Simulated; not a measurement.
Crystal: TiPd.

```
CELL_PARAMETERS angstrom
3.18000 0.00000 0.00000
0.00000 3.18000 0.00000
0.00000 0.00000 3.18000
ATOMIC_POSITIONS crystal
Pd 0.00000 0.00000 0.00000
Ti 0.50000 0.50000 0.50000
```

- Program: an electronic-structure code
- Task: relaxation of cell and atoms
- Functional: HSE03
- Potentials or basis: built-in PAW
- Cutoff: 420 eV (not typed: the program's choice for these potentials)
- k mesh: 4 × 4 × 4
- Occupations: fermi-dirac, width 0.05 eV
- Spin: no spin polarisation

At the start: volume 16.08 Å³/atom.

Q: How do energy, volume and symmetry change on relaxing?

A: It ends after 4 steps and the volume is 15.67 Å³/atom (-2.5 %); space group Pm-3m (No. 221, to 0.05 Å).

The path:
```csv
step,energy change (eV),largest force (eV/Å),volume (Å³)
1,0.0000,0.0000,32.16
2,-0.0111,0.0000,31.39
3,-0.0111,0.0000,31.34
4,-0.0102,0.0000,31.34
```

Final structure:
```
CELL_PARAMETERS angstrom
3.15295 0.00000 0.00000
0.00000 3.15295 0.00000
0.00000 0.00000 3.15295
ATOMIC_POSITIONS crystal
Pd 0.00000 0.00000 0.00000
Ti 0.50000 0.50000 0.50000
```

Caveat: the k mesh is coarse (spacing up to 0.49 Å⁻¹), so the values aren't converged, least of all with exact exchange; the plane-wave basis is chosen anew once the cell has moved, so the energies of steps on either side of that aren't comparable; the PAW data sets come from PBE, with cores solved anew for the run's functional, which leaves a small shift of forces and pressure.

Run time: the HSE03 cell relaxation behind this (2 atoms in its input) needed 29 s on 2 threads of Intel Xeon Platinum 8488C (Sapphire Rapids), with a peak memory of 0.72 GiB. The command was `dft run input.yaml --threads 2 --pin off --max-ram 5632MiB --backend cpu --events-out ev --progress --plain --runs-dir out`. The host was shared, and the program was a development build.
